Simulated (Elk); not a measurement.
RbBr (Pm-3m): what TB-mBJ changes

```
CELL_PARAMETERS angstrom
4.12608 0.00000 0.00000
0.00000 4.12608 0.00000
0.00000 0.00000 4.12608
ATOMIC_POSITIONS crystal
Rb 0.00000 0.00000 0.00000
Br 0.50000 0.50000 0.50000
```

Computed, not measured; unless marked otherwise by PBEsol, all-electron APW+lo in Elk 11.2.3 with local patches, scalar-relativistic. k mesh 6×6×6, Fermi-Dirac smearing of 0.027 eV, RKmax 7.5. Cell and positions are as listed in the database, not relaxed. The structure is one entry of a database and needn't be the stable phase.

Task: The PBEsol gap on a 12×12×12 mesh is 3.920 eV. What does the TB-mBJ potential give (12×12×12 mesh)?

Result: 6.244 eV with c = 1.336; the least direct gap is 6.366 eV.

Task: How do the optical peaks compare (independent particles; heights depend on the line widths given, and the highest peak can be another feature in each run)?

Result: PBEsol:

| Quantity | Value |
| --- | --- |
| Window top | 20 eV |
| Line width | 0.1361 eV |
| Further gaussian width | 0.3 eV |
| Highest eps2 peak energy x | 6.803 eV |
| Highest eps2 peak height x | 4.912 |
| Refractive index at 1 eV, x-polarised | 1.807 |
| Refractive index at 2 eV, x-polarised | 1.838 |

TB-mBJ:

* Window top: 20 eV
* Line width: 0.1905 eV
* Further gaussian width: 0.3 eV
* Highest loss peak energy x: 11.45 eV
* Highest loss peak height x: 0.6873
* Highest eps2 peak energy x: 8.58 eV
* Highest eps2 peak height x: 4.025
* Refractive index at 1 eV, x-polarised: 1.626
* Refractive index at 2 eV, x-polarised: 1.64

Task: How do the band masses compare? Directions are Cartesian, branches that no parabola fits are left out, and branches are counted from each run's own edge, so equal numbers needn't be the same band.

Result: PBEsol:

| Property | Result |
| --- | --- |
| Band gap | 3.92 eV |

| side | k a (r.l.u.) | k b (r.l.u.) | k c (r.l.u.) | direction | number | level from edge (eV) | band mass (mₑ) |
| --- | --- | --- | --- | --- | --- | --- | --- |
| conduction | 0 | 0 | 0 | 100 | 1 | 0 | 0.311 |
| conduction | 0 | 0 | 0 | 110 | 1 | 0 | 0.311 |
| conduction | 0 | 0 | 0 | 111 | 1 | 0 | 0.311 |
| valence | 0.5 | 0.5 | 0 | 100 | 3 | -1.065 | -1.21 |
| valence | 0.5 | 0.5 | 0 | 100 | 2 | -1.065 | 1.31 |
| valence | 0.5 | 0.5 | 0 | 100 | 1 | 0 | -3.61 |
| valence | 0.5 | 0.5 | 0 | 001 | 3 | -1.065 | -3.07 |
| valence | 0.5 | 0.5 | 0 | 001 | 2 | -1.065 | -3.07 |
| valence | 0.5 | 0.5 | 0 | 001 | 1 | 0 | -0.493 |
| valence | 0.5 | 0.5 | 0 | 110 | 3 | -1.065 | -2.33 |
| valence | 0.5 | 0.5 | 0 | 110 | 2 | -1.065 | 2.74 |
| valence | 0.5 | 0.5 | 0 | 110 | 1 | 0 | -3.61 |
| valence | 0.5 | 0.5 | 0 | 111 | 3 | -1.065 | -2.53 |
| valence | 0.5 | 0.5 | 0 | 111 | 2 | -1.065 | 7.4 |
| valence | 0.5 | 0.5 | 0 | 111 | 1 | 0 | -1.16 |

TB-mBJ:

```
Band gap : 6.244 eV
```

| side | k a (r.l.u.) | k b (r.l.u.) | k c (r.l.u.) | direction | number | level from edge (eV) | band mass (mₑ) |
| --- | --- | --- | --- | --- | --- | --- | --- |
| conduction | 0 | 0 | 0 | 100 | 1 | 0 | 0.398 |
| conduction | 0 | 0 | 0 | 110 | 1 | 0 | 0.398 |
| conduction | 0 | 0 | 0 | 111 | 1 | 0 | 0.398 |
| valence | 0.5 | 0.5 | 0 | 100 | 3 | -0.894 | -1.92 |
| valence | 0.5 | 0.5 | 0 | 100 | 2 | -0.894 | 1.44 |
| valence | 0.5 | 0.5 | 0 | 100 | 1 | 0 | -4.88 |
| valence | 0.5 | 0.5 | 0 | 001 | 3 | -0.894 | -4.44 |
| valence | 0.5 | 0.5 | 0 | 001 | 2 | -0.894 | -4.44 |
| valence | 0.5 | 0.5 | 0 | 001 | 1 | 0 | -0.666 |
| valence | 0.5 | 0.5 | 0 | 110 | 3 | -0.894 | -6.1 |
| valence | 0.5 | 0.5 | 0 | 110 | 2 | -0.894 | 2.97 |
| valence | 0.5 | 0.5 | 0 | 110 | 1 | 0 | -4.87 |
| valence | 0.5 | 0.5 | 0 | 111 | 3 | -0.894 | -5.41 |
| valence | 0.5 | 0.5 | 0 | 111 | 2 | -0.894 | 6.69 |
| valence | 0.5 | 0.5 | 0 | 111 | 1 | 0 | -1.57 |

Task: On TB-mBJ bands, with local fields and a 8×8×8 mesh, what does TDDFT give with the bootstrap kernel?

Result: 

| Quantity | Value |
| --- | --- |
| Window top | 20 eV |
| Line width | 0.1905 eV |
| Further gaussian width | 0.3 eV |
| Highest loss peak energy x | 11.51 eV |
| Highest loss peak height x | 0.8073 |
| Highest eps2 peak energy x | 8.062 eV |
| Highest eps2 peak height x | 4.222 |
| Refractive index at 1 eV, x-polarised | 1.592 |
| Refractive index at 2 eV, x-polarised | 1.607 |

Task: How do the TB-mBJ gap and conduction levels move with ln V (eV, read on the k mesh of the ground-state run, against the valence maximum; volume scaled by ±2 % with shape and fractional positions held)?

Result: 

```
Gap slope      : -2.599 eV
TB-mBJ c slope : 0.02782
```

```csv
name,level slope (eV)
Gamma,-2.6
X,0.53
M,0.73
R,-2.13
```

Task: And with spin-orbit coupling (8×8×8 mesh, c = 1.335)?

Result: The gap on the mesh becomes 6.206 eV (second variation, which gives heavy p splittings somewhat low).

Keep in mind: no spin-orbit coupling on heavy atoms; TB-mBJ has no energy functional, levels alone carry meaning; semilocal gaps are low, and what follows the gap (onsets, screening, light masses) shifts with it; this read-out of Elk was held against a second program or published values on a few crystals only; spectra summed at the mesh points alone; TB-mBJ tends to narrow bands, so its masses often come out heavy; local fields cut at few waves; the program warns of few empty states or of its linearisation energies.

Timing: 11 timed runs behind this (inputs of 2 atoms) took 5.7 s to 6.4 min of wall time each (median 14 s), on one thread of Arm Neoverse V1. Launch command: `OMP_NUM_THREADS=1 elk`. The hosts were shared, so the times are rough.
